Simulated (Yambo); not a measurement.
# KNbO3 (Pm-3m) in Yambo: further runs

One crystal, KNbO3, is run at these levels: PBE; tasks: optical spectrum.

Everything below comes from runs of Yambo 5.3.0. Logs are shortened: lines on timing, memory, paths and dates and some standing lists are left out, and cuts for length are marked.

## (1) Starting point

Symmetry: Pm-3m, No. 221, cubic system. The conventional cell has a = 4.029 Å, b = 4.029 Å, c = 4.029 Å, α = 90.00°, β = 90.00°, γ = 90.00°. Nb (site symmetry m-3m) has 6 O at 2.01 Å as nearest neighbours. K (site symmetry m-3m) is surrounded by 12 O at 2.85 Å. O (site symmetry 4/mmm) has 2 Nb at 2.01 Å as nearest neighbours.

Measurements of this composition are mostly on another form, of space group No. 38.

## (2) Optical spectrum, PBE

Input file optics0.in:

```
optics
chi
Chimod= "IP"
% BndsRnXd
 1 | 40 |
%
% LongDrXd
 0 | 1 | 0 |
%
% QpntsRXd
 1 | 1 |
%
% EnRngeXd
 0 | 15 | eV
%
% DmRngeXd
 0.05 | 0.05 | eV
%
ETStpsXd= 150
```

Input file scf.in:

```
&CONTROL
  calculation = 'scf'
  prefix = 'pwscf'
  outdir = './tmp'
  pseudo_dir = './pseudo'
/
&SYSTEM
  ibrav = 0
  nat = 5
  ntyp = 3
  ecutwfc = 84
  nbnd = 28
  occupations = 'smearing'
  smearing = 'fd'
  degauss = 0.00367493
  force_symmorphic = .true.
/
&ELECTRONS
  conv_thr = 1d-09
  electron_maxstep = 120
  mixing_beta = 0.5
/
ATOMIC_SPECIES
Nb    92.9064 Nb.upf
K     39.0983 K.upf
O     15.9990 O.upf
CELL_PARAMETERS angstrom
   4.0291827800    0.0000000000    0.0000000000
   0.0000000000    4.0291827800    0.0000000000
   0.0000000000    0.0000000000    4.0291827800
ATOMIC_POSITIONS angstrom
Nb     2.0145913900    2.0145913900    2.0145913900
K      0.0000000000    0.0000000000    0.0000000000
O      2.0145913900    2.0145913900    0.0000000000
O      2.0145913900    0.0000000000    2.0145913900
O      0.0000000000    2.0145913900    2.0145913900
K_POINTS automatic
10 10 10 0 0 0
```

Input file nscf.in:

```
&CONTROL
  calculation = 'nscf'
  prefix = 'pwscf'
  outdir = './tmp'
  pseudo_dir = './pseudo'
/
&SYSTEM
  ibrav = 0
  nat = 5
  ntyp = 3
  ecutwfc = 84
  nbnd = 40
  occupations = 'fixed'
  force_symmorphic = .true.
/
&ELECTRONS
  conv_thr = 1d-08
  diago_full_acc = .true.
  diago_thr_init = 1d-06
/
ATOMIC_SPECIES
Nb    92.9064 Nb.upf
K     39.0983 K.upf
O     15.9990 O.upf
CELL_PARAMETERS angstrom
   4.0291827800    0.0000000000    0.0000000000
   0.0000000000    4.0291827800    0.0000000000
   0.0000000000    0.0000000000    4.0291827800
ATOMIC_POSITIONS angstrom
Nb     2.0145913900    2.0145913900    2.0145913900
K      0.0000000000    0.0000000000    0.0000000000
O      2.0145913900    2.0145913900    0.0000000000
O      2.0145913900    0.0000000000    2.0145913900
O      0.0000000000    2.0145913900    2.0145913900
K_POINTS automatic
10 10 10 0 0 0
```

Potentials or basis: PseudoDojo 0.4.1 SR PBE standard.

On the command line:

```
> OMP_NUM_THREADS=1 pw.x -in scf.in > scf.out
> OMP_NUM_THREADS=1 pw.x -in nscf.in > nscf.out
> cd tmp/pwscf.save; p2y; mv SAVE ../..; cd ../..
> OMP_NUM_THREADS=1 yambo
> OMP_NUM_THREADS=1 yambo -F optics0.in -J optics0 -C optics0_out
```

Yambo's report:

```text
[... sections 02.01 to 02.04 as in the set-up run ...]

  [02.05] Energies & Occupations
  ==============================

  [X] === General ===
  [X] Electronic Temperature                        :  0.000000  0.000000 [eV K]
  [X] Bosonic    Temperature                        :  0.000000  0.000000 [eV K]
  [X] Finite Temperature mode                       : no
  [X] El. density                                   :  0.61152E+24 [cm-3]
  [X] Fermi Level                                   :  8.221128 [eV]

  [X] === Gaps and Widths ===
  [X] Conduction Band Min                           :  1.525650 [eV]
  [X] Valence Band Max                              :  0.000000 [eV]
  [X] Filled Bands                                  :  20
  [X] Empty Bands                                   :   21   40
  [X] Direct Gap                                    :  2.181669 [eV]
  [X] Direct Gap localized at k                     :  1
  [X] Indirect Gap                                  :  1.525650 [eV]
  [X] Indirect Gap between kpts                     :   56    1
  [X] Last valence band width                       :  1.025122 [eV]
  [X] 1st conduction band width                     :  3.673271 [eV]

 [03] Transferred momenta grid and indexing
 ==========================================

 IBZ Q-points                                      :   56
 BZ  Q-points                                      :  1000

 K/Q-points units:
 rlu = crystal or reduced units; cc = cartesian coordinates; iku = interal k-units

 Q [ 1]         [rlu]:  0.000000  0.000000  0.000000
 Q [ 2]         [rlu]:  0.000000  0.000000  0.100000
 Q [ 3]         [rlu]:  0.000000  0.000000  0.200000
 Q [ 4]         [rlu]:  0.000000  0.000000  0.300000
 Q [ 5]         [rlu]:  0.000000  0.000000  0.400000
 Q [ 6]         [rlu]:  0.000000  0.000000 -0.500000
 Q [ 7]         [rlu]:  0.000000  0.100000  0.100000
 Q [ 8]         [rlu]:  0.000000  0.100000  0.200000
 Q [ 9]         [rlu]:  0.000000  0.100000  0.300000
 Q [10]         [rlu]:  0.000000  0.100000  0.400000
 Q [11]         [rlu]:  0.000000  0.100000 -0.500000
 Q [12]         [rlu]:  0.000000  0.200000  0.200000
 Q [13]         [rlu]:  0.000000  0.200000  0.300000
 Q [14]         [rlu]:  0.000000  0.200000  0.400000
 Q [15]         [rlu]:  0.000000  0.200000 -0.500000
[... 33 lines left out ...]
 Q [49]         [rlu]:  0.300000  0.300000 -0.500000
 Q [50]         [rlu]:  0.300000  0.400000  0.400000

 Remaining 6 points informations can be written running with -fatlog

 [04] Dipoles
 ============

  [04.01] Setup: observables and procedures
  =========================================

  [WARNING] [x,Vnl] slows the Dipoles computation. To neglect it rename the ns.kb_pp file
  [WF-Oscillators/G space/Transverse up loader] Normalization (few states)  min/max  :  0.23852E-17   1.0000

  [WR./optics0//ndb.dipoles]------------------------------------------------------
   Brillouin Zone Q/K grids (IBZ/BZ)                :    56  1000    56  1000
   RL vectors                                       :   7123 [WF]
   Fragmentation                                    : yes
   Electronic Temperature                           :  0.000000 [K]
   Bosonic    Temperature                           :  0.000000 [K]
   DIP band range                                   :    1   40
   DIP band range limits                            :  20  21
   DIP e/h energy range                             : -1.000000 -1.000000 [eV]
   RL vectors in the sum                            :   7123
   [r,Vnl] included                                 : yes
   Bands ordered                                    : yes
   Direct v evaluation                              : no
   Approach used                                    : G-space v
   Dipoles computed                                 : R V P [G-space]
   Wavefunctions                                    : Perdew, Burke & Ernzerhof(X)+Perdew, Burke & Ernzerhof(C)

  [WARNING] [r,Vnl^pseudo] included in position and velocity dipoles.

  [WARNING] In case H contains other non local terms, these are neglected

 [05] Optics
 ===========

 [X-CG] R(p) Tot o/o(of R):    17248   400000      100
```

Wall time 3.6 min (1 thread of Arm Neoverse V2, shared host); peak memory 0.3 GiB.

What came out:

```
Band gap on the k mesh, mean-field level       : 1.53 eV, indirect (least direct gap 2.18 eV)
Absorption peak                                : 3.83 eV
Electronic dielectric constant along the field : 6.43
```

Dielectric function (along the field direction of the input):
```tsv
energy (eV)	real part	imaginary part
0.30	6.46	0.06
0.60	6.55	0.06
1.01	6.78	0.07
1.41	7.19	0.10
1.71	7.74	0.15
2.11	9.52	0.60
2.52	8.54	2.59
2.92	9.11	11.34
3.22	1.97	4.14
3.62	8.72	6.62
4.03	3.79	5.37
4.43	6.14	6.39
4.73	1.72	5.67
5.13	-2.22	6.15
5.54	-0.31	1.51
5.94	2.11	1.81
6.24	2.46	1.47
6.64	1.91	1.16
7.05	4.25	2.10
7.45	3.20	2.69
7.75	2.04	4.38
8.15	0.17	5.70
8.56	2.10	3.45
8.96	-0.26	2.48
9.26	1.20	2.45
9.66	1.60	3.08
10.07	1.15	2.91
10.47	0.16	3.90
10.77	0.12	2.66
11.17	0.37	1.69
11.58	0.53	1.67
11.98	0.81	2.18
12.28	0.70	1.43
12.68	0.95	1.87
13.09	0.55	1.96
13.49	0.06	2.28
13.79	-0.23	1.19
14.19	0.52	0.96
14.60	0.66	0.85
15.00	0.96	1.29
```

Caveat: independent-particle spectra lack excitons. A k mesh can miss the band edges.

## (3) Optical spectrum, PBE

Input file optics1.in:

```
optics
chi
Chimod= "HARTREE"
% BndsRnXd
 1 | 40 |
%
NGsBlkXd= 4 Ry
% LongDrXd
 0 | 1 | 0 |
%
% QpntsRXd
 1 | 1 |
%
% EnRngeXd
 0 | 10 | eV
%
% DmRngeXd
 0.2 | 0.2 | eV
%
ETStpsXd= 300
```

scf.in is that of step 2.

nscf.in is that of step 2.

Potentials or basis: PseudoDojo 0.4.1 SR PBE standard.

On the command line:

```
> OMP_NUM_THREADS=1 pw.x -in scf.in > scf.out
> OMP_NUM_THREADS=1 pw.x -in nscf.in > nscf.out
> cd tmp/pwscf.save; p2y; mv SAVE ../..; cd ../..
> OMP_NUM_THREADS=1 yambo
> OMP_NUM_THREADS=1 yambo -F optics1.in -J optics1 -C optics1_out
```

Yambo's report:

```text
[... sections 02.01 to 02.04 as in the set-up run ...]

  [02.05] Energies & Occupations
  ==============================

  [X] === General ===
  [X] Electronic Temperature                        :  0.000000  0.000000 [eV K]
  [X] Bosonic    Temperature                        :  0.000000  0.000000 [eV K]
  [X] Finite Temperature mode                       : no
  [X] El. density                                   :  0.61152E+24 [cm-3]
  [X] Fermi Level                                   :  8.221128 [eV]

  [X] === Gaps and Widths ===
  [X] Conduction Band Min                           :  1.525650 [eV]
  [X] Valence Band Max                              :  0.000000 [eV]
  [X] Filled Bands                                  :  20
  [X] Empty Bands                                   :   21   40
  [X] Direct Gap                                    :  2.181669 [eV]
  [X] Direct Gap localized at k                     :  1
  [X] Indirect Gap                                  :  1.525650 [eV]
  [X] Indirect Gap between kpts                     :   56    1
  [X] Last valence band width                       :  1.025122 [eV]
  [X] 1st conduction band width                     :  3.673271 [eV]

 [03] Transferred momenta grid and indexing
 ==========================================

 IBZ Q-points                                      :   56
 BZ  Q-points                                      :  1000

 K/Q-points units:
 rlu = crystal or reduced units; cc = cartesian coordinates; iku = interal k-units

 Q [ 1]         [rlu]:  0.000000  0.000000  0.000000
 Q [ 2]         [rlu]:  0.000000  0.000000  0.100000
 Q [ 3]         [rlu]:  0.000000  0.000000  0.200000
 Q [ 4]         [rlu]:  0.000000  0.000000  0.300000
 Q [ 5]         [rlu]:  0.000000  0.000000  0.400000
 Q [ 6]         [rlu]:  0.000000  0.000000 -0.500000
 Q [ 7]         [rlu]:  0.000000  0.100000  0.100000
 Q [ 8]         [rlu]:  0.000000  0.100000  0.200000
 Q [ 9]         [rlu]:  0.000000  0.100000  0.300000
 Q [10]         [rlu]:  0.000000  0.100000  0.400000
 Q [11]         [rlu]:  0.000000  0.100000 -0.500000
 Q [12]         [rlu]:  0.000000  0.200000  0.200000
 Q [13]         [rlu]:  0.000000  0.200000  0.300000
 Q [14]         [rlu]:  0.000000  0.200000  0.400000
 Q [15]         [rlu]:  0.000000  0.200000 -0.500000
[... 33 lines left out ...]
 Q [49]         [rlu]:  0.300000  0.300000 -0.500000
 Q [50]         [rlu]:  0.300000  0.400000  0.400000

 Remaining 6 points informations can be written running with -fatlog

 [04] Dipoles
 ============

  [04.01] Setup: observables and procedures
  =========================================

  [WARNING] [x,Vnl] slows the Dipoles computation. To neglect it rename the ns.kb_pp file
  [WF-Oscillators/G space/Transverse up loader] Normalization (few states)  min/max  :  0.23852E-17   1.0000

  [WR./optics1//ndb.dipoles]------------------------------------------------------
   Brillouin Zone Q/K grids (IBZ/BZ)                :    56  1000    56  1000
   RL vectors                                       :   7123 [WF]
   Fragmentation                                    : yes
   Electronic Temperature                           :  0.000000 [K]
   Bosonic    Temperature                           :  0.000000 [K]
   DIP band range                                   :    1   40
   DIP band range limits                            :  20  21
   DIP e/h energy range                             : -1.000000 -1.000000 [eV]
   RL vectors in the sum                            :   7123
   [r,Vnl] included                                 : yes
   Bands ordered                                    : yes
   Direct v evaluation                              : no
   Approach used                                    : G-space v
   Dipoles computed                                 : R V P [G-space]
   Wavefunctions                                    : Perdew, Burke & Ernzerhof(X)+Perdew, Burke & Ernzerhof(C)

  [WARNING] [r,Vnl^pseudo] included in position and velocity dipoles.

  [WARNING] In case H contains other non local terms, these are neglected

 [05] Optics
 ===========

 [X-CG] R(p) Tot o/o(of R):    17248   400000      100
```

o-optics1.eps_q1_inv_rpa_dyson:

```text
# Absorption @ Q(1):   0.00000000      1.00000000      0.00000000    [q->0 direction]
#
# [ X ] Hartree size                              :   81
# [GEN] GF Energies                               : Perdew, Burke & Ernzerhof(X)+Perdew, Burke & Ernzerhof(C)
# [GEN] Green`s Function                          : T-ordered
#
# [GEN] Gauge                                     : Length
# [GEN] [r,Vnl] included                          : yes
#
#    E[1] [eV]          Im(eps)            Re(eps)            Im(eps_o)          Re(eps_o)
#
        0.000000           0.212019           6.175874           0.228185           6.423481
        0.033445           0.212074           6.176184           0.228245           6.423814
        0.066890           0.212240           6.177114           0.228427           6.424810
        0.100334           0.212517           6.178666           0.228730           6.426473
        0.133779           0.212906           6.180840           0.229155           6.428804
        0.167224           0.213407           6.183641           0.229704           6.431805
[... 292 lines left out ...]
        9.966555           2.686957           0.727173           2.883757           1.045537
        10.00000           2.696638           0.727681           2.890922           1.037245
#
```

Run time: 4.3 min. Hardware: 1 thread of Arm Neoverse V2, shared host; peak memory 0.82 GiB.

Results:

| Quantity | Value |
| --- | --- |
| Band gap on the k mesh, mean-field level | 1.53 eV, indirect (least direct gap 2.18 eV) |
| Absorption peak | 4.58 eV |
| Electronic dielectric constant along the field | 6.18 |
| Electronic dielectric constant along the field, independent particles | 6.42 |

Dielectric function (along the field direction of the input):
| energy (eV) | real part | imaginary part |
| --- | --- | --- |
| 0.27 | 6.20 | 0.22 |
| 0.50 | 6.25 | 0.23 |
| 0.74 | 6.33 | 0.24 |
| 1.00 | 6.48 | 0.27 |
| 1.24 | 6.67 | 0.32 |
| 1.51 | 6.98 | 0.40 |
| 1.74 | 7.36 | 0.54 |
| 2.01 | 8.02 | 0.93 |
| 2.24 | 8.54 | 1.82 |
| 2.51 | 8.51 | 2.75 |
| 2.74 | 9.05 | 4.06 |
| 3.01 | 6.80 | 6.19 |
| 3.24 | 5.27 | 4.60 |
| 3.51 | 6.75 | 4.52 |
| 3.75 | 6.34 | 6.49 |
| 3.98 | 4.04 | 6.18 |
| 4.25 | 4.49 | 5.35 |
| 4.48 | 4.42 | 6.75 |
| 4.75 | 2.54 | 6.82 |
| 4.98 | 1.19 | 6.78 |
| 5.25 | -0.39 | 5.11 |
| 5.48 | -0.24 | 3.35 |
| 5.75 | 0.82 | 2.35 |
| 5.99 | 1.50 | 2.34 |
| 6.25 | 2.04 | 2.36 |
| 6.49 | 1.98 | 2.74 |
| 6.76 | 2.32 | 2.36 |
| 6.99 | 2.80 | 2.66 |
| 7.22 | 2.66 | 3.43 |
| 7.49 | 2.55 | 3.46 |
| 7.73 | 2.25 | 4.01 |
| 7.99 | 1.67 | 4.18 |
| 8.23 | 0.91 | 3.96 |
| 8.49 | 0.96 | 3.56 |
| 8.73 | 0.57 | 3.60 |
| 9.00 | 0.20 | 2.91 |
| 9.23 | 0.53 | 2.55 |
| 9.50 | 0.78 | 2.54 |
| 9.73 | 0.79 | 2.69 |
| 10.00 | 0.73 | 2.70 |

Caveat: these spectra lack excitons.

## (4) Optical spectrum, PBE

Input file optics2.in:

```
optics
chi
tddft
Chimod= "ALDA"
% BndsRnXd
 1 | 40 |
%
NGsBlkXd= 2 Ry
% LongDrXd
 0 | 1 | 0 |
%
% QpntsRXd
 1 | 1 |
%
% EnRngeXd
 0 | 15 | eV
%
% DmRngeXd
 0.05 | 0.05 | eV
%
ETStpsXd= 300
FxcGRLc= 2 Ry
VXCRLvcs= 2 Ry
```

scf.in is that of step 3.

nscf.in is that of step 3.

Potentials or basis: PseudoDojo 0.4.1 SR PBE standard.

On the command line:

```
> OMP_NUM_THREADS=1 pw.x -in scf.in > scf.out
> OMP_NUM_THREADS=1 pw.x -in nscf.in > nscf.out
> cd tmp/pwscf.save; p2y; mv SAVE ../..; cd ../..
> OMP_NUM_THREADS=1 yambo
> OMP_NUM_THREADS=1 yambo -F optics2.in -J optics2 -C optics2_out
```

Yambo's report:

```text
[... sections 02.01 to 02.04 as in the set-up run ...]

  [02.05] Energies & Occupations
  ==============================

  [X] === General ===
  [X] Electronic Temperature                        :  0.000000  0.000000 [eV K]
  [X] Bosonic    Temperature                        :  0.000000  0.000000 [eV K]
  [X] Finite Temperature mode                       : no
  [X] El. density                                   :  0.61152E+24 [cm-3]
  [X] Fermi Level                                   :  8.221128 [eV]

  [X] === Gaps and Widths ===
  [X] Conduction Band Min                           :  1.525650 [eV]
  [X] Valence Band Max                              :  0.000000 [eV]
  [X] Filled Bands                                  :  20
  [X] Empty Bands                                   :   21   40
  [X] Direct Gap                                    :  2.181669 [eV]
  [X] Direct Gap localized at k                     :  1
  [X] Indirect Gap                                  :  1.525650 [eV]
  [X] Indirect Gap between kpts                     :   56    1
  [X] Last valence band width                       :  1.025122 [eV]
[... 69 lines left out ...]

  [WARNING] [x,Vnl] slows the Dipoles computation. To neglect it rename the ns.kb_pp file
  [WF-Oscillators/G space/Transverse up loader] Normalization (few states)  min/max  :  0.23852E-17   1.0000

  [WR./optics2//ndb.dipoles]------------------------------------------------------
   Brillouin Zone Q/K grids (IBZ/BZ)                :    56  1000    56  1000
   RL vectors                                       :   7123 [WF]
   Fragmentation                                    : yes
   Electronic Temperature                           :  0.000000 [K]
   Bosonic    Temperature                           :  0.000000 [K]
   DIP band range                                   :    1   40
   DIP band range limits                            :  20  21
   DIP e/h energy range                             : -1.000000 -1.000000 [eV]
   RL vectors in the sum                            :   7123
   [r,Vnl] included                                 : yes
   Bands ordered                                    : yes
   Direct v evaluation                              : no
   Approach used                                    : G-space v
   Dipoles computed                                 : R V P [G-space]
   Wavefunctions                                    : Perdew, Burke & Ernzerhof(X)+Perdew, Burke & Ernzerhof(C)

  [WARNING] [r,Vnl^pseudo] included in position and velocity dipoles.

  [WARNING] In case H contains other non local terms, these are neglected

 [05] Optics
 ===========

 [xc] Functional : Perdew, Burke & Ernzerhof(X)+Perdew, Burke & Ernzerhof(C)
 [xc] LIBXC used to calculate xc functional
  PP Number of Atomic Species                      :  3
  NLCC RL compoments                               :   45961
 [X-CG] R(p) Tot o/o(of R):    17248   400000      100
```

Wall time 3.8 min (1 thread of Arm Neoverse V2, shared host); peak memory 0.77 GiB.

What came out:

| Quantity | Value |
| --- | --- |
| Band gap on the k mesh, mean-field level | 1.53 eV, indirect (least direct gap 2.18 eV) |
| Absorption peak | 3.86 eV |
| Electronic dielectric constant along the field | 6.36 |
| Electronic dielectric constant along the field, independent particles | 6.43 |

Dielectric function (along the field direction of the input):
```
energy (eV)  real part  imaginary part
       0.25       6.38            0.06
       0.60       6.47            0.06
       1.00       6.69            0.07
       1.35       7.02            0.09
       1.76       7.71            0.15
       2.11       9.23            0.53
       2.51       8.28            2.56
       2.86      12.68            7.25
       3.26       3.21            2.76
       3.61       8.94            5.87
       4.01       3.75            4.89
       4.36       5.52            6.74
       4.77       3.14            6.22
       5.17      -2.19            6.52
       5.52      -0.90            2.04
       5.92       1.78            1.90
       6.27       2.56            1.51
       6.67       2.18            1.26
       7.02       3.86            1.86
       7.42       2.90            2.73
       7.78       1.91            4.22
       8.18      -0.45            4.99
       8.53       1.51            3.37
       8.93      -0.89            3.07
       9.28       0.87            2.56
       9.68       1.22            3.00
      10.08       1.04            2.81
      10.43       0.45            3.69
      10.84      -0.18            2.38
      11.19       0.26            1.62
      11.59       0.37            1.55
      11.94       0.86            1.71
      12.34       0.71            1.33
      12.69       0.87            1.70
      13.09       0.64            1.76
      13.44       0.47            2.25
      13.85      -0.14            1.16
      14.20       0.48            0.97
      14.60       0.61            0.88
      15.00       0.95            1.31
```

Caveat: the LDA kernel is used on GGA states, which is inconsistent by a few percent; these spectra lack excitons. A k mesh can miss the band edges.

[end of part 1 of 2]
